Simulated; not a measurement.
How far is PAW off for Ca$_{2}$AsI?

```xyz
4
Lattice="2.1985 1.2693 7.4300 -2.1985 1.2693 7.4300 0.0000 -2.5386 7.4300" Properties=species:S:1:pos:R:3 pbc="T T T"
Ca    0.0000    0.0000    5.1557
Ca    0.0000    0.0000   17.1343
As    0.0000    0.0000   11.1450
I     0.0000    0.0000    0.0000
```

Atoms are numbered in the order listed.

Conventional cell: a = 4.397 Å, b = 4.397 Å, c = 22.290 Å, α = 90.00°, β = 90.00°, γ = 120.00°. Ca (atom 1) has 3 As at 2.92 Å as nearest neighbours. As (atom 3) has 6 Ca at 2.92 Å as nearest neighbours. Around I (atom 4) lie 6 Ca at 3.41 Å.

The cell is COD entry 1538039, as deposited and not checked against the literature; nothing was relaxed.

No spin–orbit coupling, which matters for the heavy atoms here.

Levels of theory: DFT, PBE, PAW with the program's default frozen-core files, scalar-relativistic; DFT, PBE, all-electron PAW with datasets made for the crystal, scalar-relativistic; DFT, PBE, all-electron LAPW, scalar-relativistic.

For PAW: a Γ-centred 7×7×7 k mesh, Fermi–Dirac smearing of 0.03 eV, cutoff 420 eV, no spin polarisation. The crystal-made all-electron datasets (AE datasets) take a cutoff of 280 eV at this cell. LAPW targets a basis error of 1 meV/atom. The runs share mesh, smearing and spin set-up. Plane-wave (PAW) pressures include the program's estimate of the Pulay term.

Stress and pressure are positive in compression.

No spin–orbit coupling: at heavy atoms the gradients can be off by tens of per cent for that reason.

Levels count from the top of the valence band.

```json
{"quantity": "pressure (GPa)", "PAW": "0.29", "AE datasets": "0.29", "LAPW": "0.29"}
{"quantity": "stress xx (GPa)", "PAW": "0.19", "AE datasets": "0.19", "LAPW": "0.19"}
{"quantity": "stress zz (GPa)", "PAW": "0.50", "AE datasets": "0.50", "LAPW": "0.50"}
{"quantity": "band gap (eV)", "PAW": "1.546", "AE datasets": "1.545", "LAPW": "1.545"}
{"quantity": "highest filled level at T (eV)", "PAW": "-0.160", "AE datasets": "-0.160", "LAPW": "-0.160"}
{"quantity": "lowest empty level at T (eV)", "PAW": "2.467", "AE datasets": "2.467", "LAPW": "2.467"}
{"quantity": "highest filled level at H0 (eV)", "PAW": "-0.425", "AE datasets": "-0.424", "LAPW": "-0.425"}
{"quantity": "lowest empty level at H0 (eV)", "PAW": "2.814", "AE datasets": "2.813", "LAPW": "2.813"}
{"quantity": "highest filled level at S0 (eV)", "PAW": "-0.434", "AE datasets": "-0.434", "LAPW": "-0.434"}
{"quantity": "lowest empty level at S0 (eV)", "PAW": "2.761", "AE datasets": "2.761", "LAPW": "2.761"}
{"quantity": "field gradient Vzz at Ca1 (10²¹ V/m²)", "PAW": "1.63", "AE datasets": "1.62", "LAPW": "–"}
{"quantity": "field gradient Vzz at As3 (10²¹ V/m²)", "PAW": "2.28", "AE datasets": "2.28", "LAPW": "–"}
{"quantity": "field gradient Vzz at I4 (10²¹ V/m²)", "PAW": "3.09", "AE datasets": "3.08", "LAPW": "–"}
```

PAW's pressure differs from the LAPW value by about 0.01 GPa or less.

Time and hardware: 3 timed runs behind this (inputs of 4 atoms) needed 52 to 82 s of wall time each, on one thread (processor not recorded). Launch command: `dft run input.yaml --threads 1 --pin off --max-ram 3072MiB --backend cpu --events-out ev --progress --plain --runs-dir out`. The program was a development build.
